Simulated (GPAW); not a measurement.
A run of GPAW 26.7.0 is set up as follows.

The input run.py:

```python
from ase.dft.bandgap import bandgap
from ase.io import read, write
from ase.units import Bohr, GPa
from gpaw import GPAW, PW
from gpaw.elf import elf_from_dft_calculation

atoms = read('BeSe.xyz')

calc = GPAW(mode=PW(800),
            xc='PBE',
            kpts={'size': (9, 9, 9), 'gamma': True},
            occupations={'name': 'methfessel-paxton', 'order': 0, 'width': 0.05},
            nbands=11,
            convergence={'density': 1e-05, 'energy': 1e-05},
            maxiter=150,
            txt='gpaw.txt')
atoms.calc = calc
energy = atoms.get_potential_energy()
forces = atoms.get_forces()
stress = atoms.get_stress()
calc.write('gs.gpw')
write('result.traj', atoms)
print(f'Energy: {energy:.6f} eV')
print('Forces (eV/A):')
print(forces.round(4))
print('Stress (GPa):', (stress / GPa).round(3))
print('Fermi level:', round(calc.get_fermi_level(), 4), 'eV')
print(f'Gap: {bandgap(calc)[0]:.4f} eV, direct: {bandgap(calc, direct=True)[0]:.4f} eV')

# fields on the real-space grid
write('density.cube', atoms, data=calc.get_pseudo_density() * Bohr**3)
write('potential.cube', atoms, data=calc.get_electrostatic_potential())
write('elf.cube', atoms, data=elf_from_dft_calculation(calc).data)
```

File BeSe.xyz:

```xyz
2
Lattice="0.0000000000 2.5350000000 2.5350000000 2.5350000000 0.0000000000 2.5350000000 2.5350000000 2.5350000000 0.0000000000" Properties=species:S:1:pos:R:3 pbc="T T T"
Se     3.8025000000      3.8025000000      3.8025000000
Be     0.0000000000      0.0000000000      0.0000000000
```

Potentials or basis: GPAW PAW data sets (gpaw-data 1.2.1), pw.

Run with:

```bash
$ OMP_NUM_THREADS=1 python run.py
```

Question: What does it give for the band gap on the k mesh?

Answer: 2.61 eV, indirect (least direct gap 4.70 eV).

Question: Estimate the pressure.

Answer: 5.9 GPa.

Caveat: an odd mesh through Γ misses points on the zone boundary, where band edges often lie.

The PBE single point behind this (2 atoms in its input) needed 12 s (wall time) on one thread of Arm Neoverse V1. The host was shared, so the time is rough.
